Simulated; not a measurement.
**Yb: checking an input**

The cell (2 atoms) is Yb in the coordinates of a database entry, unrelaxed (space group P6_3/mmc). Forces or pressure are large there, so the entry is far from the computed equilibrium and may be faulty or of a sample under other conditions. Source: COD entry 1522989, which need not be the ambient phase.

The calculation used a development build ahead of 0.2.0, DFT, PBE, PAW, plane waves, scalar-relativistic.

```yaml
crystal:
  lattice:
    - [3.01500148, 0.0, 0.0]
    - [-1.50750074, 2.61106787, 0.0]
    - [0.0, 0.0, 4.823]
  atoms:
    - { symbol: Yb, position: [0.33333333, 0.66666667, 0.25] }
    - { symbol: Yb, position: [0.66666667, 0.33333333, 0.75] }
hamiltonian:
  xc: pbe
  pseudopotentials: { kind: paw }
basis:
  ecutwfc: 420
kpoints:
  mp_grid: { grid: [12, 12, 7] }
scf:
  occupations: { method: fermi_dirac, width: 0.1 }
  lower_state_search: "off"
  algorithm: density_mixing
  max_iter: 100
  mixing: { algorithm: broyden, ndim: 8, beta: 1.2 }
output:
  forces: true
  stress: true
```

Spin–orbit coupling is left out, so orbital moments of the f shell are missing. A semilocal functional without U tends to delocalise d and f electrons. Spin is off, though the compound may be magnetic.

Command:
```sh
dft run input.yaml --threads 2 --pin off --max-ram 5120MiB --backend cpu --events-out ev --progress --plain --runs-dir out
```

Machine: 2 threads of Arm Neoverse V1, with other jobs on the host.

Question: Does the program run this input?

Answer: No, it refuses it: invalid value for `scf.mixing.beta`: must be finite and in (0, 1]; got 1.2

Question: What has to change?

Answer: The setting at fault is “Broyden, β 1.2, history 8”: with the default settings (MSR1 mixing, preconditioner Kerker) the same cell converges in 7 iterations, with no gap on the k-mesh. Changes that cure it: β lowered to 0.3 (12 iterations).
